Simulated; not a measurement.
**YbSb: equation of state**

An exercise on one series of results from a longer session: the logs are not shown, and one member is left open.

Program: an electronic-structure code. Level of theory: DFT PBE, scalar-relativistic. These are calculated values, not measurements.

**The system as given**

It takes space group Fm-3m (No. 225, cubic). Conventional cell: a = 5.922 Å, b = 5.922 Å, c = 5.922 Å, α = 90.00°, β = 90.00°, γ = 90.00°. Yb (site symmetry m-3m) is surrounded by 6 Sb at 2.96 Å. Around Sb (site symmetry m-3m) lie 6 Yb at 2.96 Å.

As a file:

```xyz
2
Lattice="0.0000 2.9610 2.9610 2.9610 0.0000 2.9610 2.9610 2.9610 0.0000" Properties=species:S:1:pos:R:3 pbc="T T T"
Yb    0.0000    0.0000    0.0000
Sb    2.9610    2.9610    2.9610
```

The geometry is a database entry used as it stands. It may stem from high pressure or temperature, or be incomplete, so it serves as a test cell.

Atoms are numbered in the order of the input: Yb1, Sb2.

The first run:

input.yaml reads:

```yaml
crystal:
  lattice:
    - [0.0, 2.9010686595, 2.9010686595]
    - [2.9010686595, 0.0, 2.9010686595]
    - [2.9010686595, 2.9010686595, 0.0]
  atoms:
    - { symbol: Yb, position: [0.0, 0.0, 0.0] }
    - { symbol: Sb, position: [0.5, 0.5, 0.5] }
kpoints:
  mp_grid: { grid: [10, 10, 10] }
scf:
  occupations: { method: fermi_dirac, width: 0.08 }
hamiltonian:
  xc: pbe
  pseudopotentials: { kind: all_electron, lapw: { basis_error: 0.001 } }
output:
  forces: true
  stress: true
  eigenvalues: true
```

Among the steps run: Volume × 0.9405, LAPW; Volume × 0.9405, PAW; Volume × 0.9405, crystal datasets; Volume × 0.97, LAPW; Volume × 0.97, PAW; Volume × 1.03, LAPW; Volume × 1.03, PAW; Volume × 1.06, LAPW; Volume × 1.06, PAW; Volume × 1.06, crystal datasets.

One of the session's tables, all rows but one given; the rest of the session is left out.

| method | volume (Å³/atom) | pressure (GPa) |
| --- | --- | --- |
| LAPW | 24.416 | 14.88 |
| LAPW | 25.182 | 12.00 |
| LAPW | 25.961 | 9.44 |
| LAPW | 26.739 | 7.21 |
| LAPW | 27.518 | 5.27 |
| PAW | 24.416 | 14.88 |
| PAW | 25.182 | 11.99 |
| PAW | 25.961 | 9.43 |
| PAW | 26.739 | 7.21 |
| PAW | 27.518 | ? |
| crystal datasets | 24.416 | 14.88 |
| crystal datasets | 25.961 | 9.44 |
| crystal datasets | 27.518 | 5.27 |

Q: Estimate the row for PAW, 27.518 from the others.

**Answer.** pressure (GPa): 5.26. In the column «pressure (GPa)» it is the lowest.

Limits of these values: No U acts on the open f shell, so these are results of the method and may differ from the real material's. Warnings in the runs' records: gradients without spin orbit, crystal datasets made.

Cost: 13 timed runs behind this (inputs of 2 atoms) took 5.5 to 47 s of wall time each (median 14 s), on one thread (processor not recorded). The program was a development build.
